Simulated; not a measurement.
Crystal: SrMn2As2.

```
Sr As Mn
1.0
     4.07631    0.00000    0.00000
    -2.03815    3.53019    0.00000
     0.00000    0.00000    7.35147
Sr As Mn
1 2 2
Cartesian
  0.0000 0.0000 0.0000
  0.0000 2.3535 2.0734
  2.0382 1.1767 5.2780
  0.0000 2.3535 4.5014
  2.0382 1.1767 2.8500
```

The cell is a database's computed one.

Base run:

* Program: an electronic-structure code
* Functional: LDA
* Potentials or basis: built-in PAW
* Cutoff: 420 eV
* Density cutoff: 1680 eV
* k mesh: 6 × 6 × 3
* Occupations: fermi-dirac, width 0.05 eV
* Spin: non-collinear spin, ferromagnetic start, spin-orbit coupling
* Starting moments: [[0.0, 0.0, 0.0], [0.0, 0.0, 0.0], [0.0, 0.0, 0.0], [2.309, 2.309, 2.309], [2.309, 2.309, 2.309]] μB

Its results: band gap on the k mesh none (metal or under the smearing width); pressure -8.2 GPa; net moment 5.27 μB per cell; largest force 0.650 eV/Å.

**Question.** The run is repeated on the same cell with these changes: functional from LDA to r2SCAN; cutoff from 420 eV to 500 eV; density cutoff from 1680 eV to 2000 eV. What comes out?

**Answer.** Band gap on the k mesh none (metal or under the smearing width); pressure 8.6 GPa; net moment 8.75 μB per cell; largest force 1.353 eV/Å.

Caveats: only a ferromagnetic start was run, and an antiferromagnetic order may lie lower in energy; the PAW data sets come from PBE, with cores solved anew for the run's functional, which leaves a small shift of forces and pressure; the magnetic or orbital state may not be the lowest (some runs); forces of over 1 eV/Å show positions far from the minimum, so gaps and moduli don't describe the material at rest (some runs).

Not every run made on this cell is shown here.

Wall time of the runs with 5 atoms in the input: r2SCAN band structure with spin-orbit coupling, 2.4 min; LDA band structure with spin-orbit coupling, 2.5 min. They ran on 2 threads of Intel Xeon 6975P-C (Granite Rapids). Launch command: `dft run input.yaml --threads 2 --pin off --max-ram 5632MiB --backend cpu --events-out ev --progress --plain --runs-dir out`. The times give a sense of scale, and aren't a controlled comparison. The hosts were shared, so the times are rough. The program was a development build.
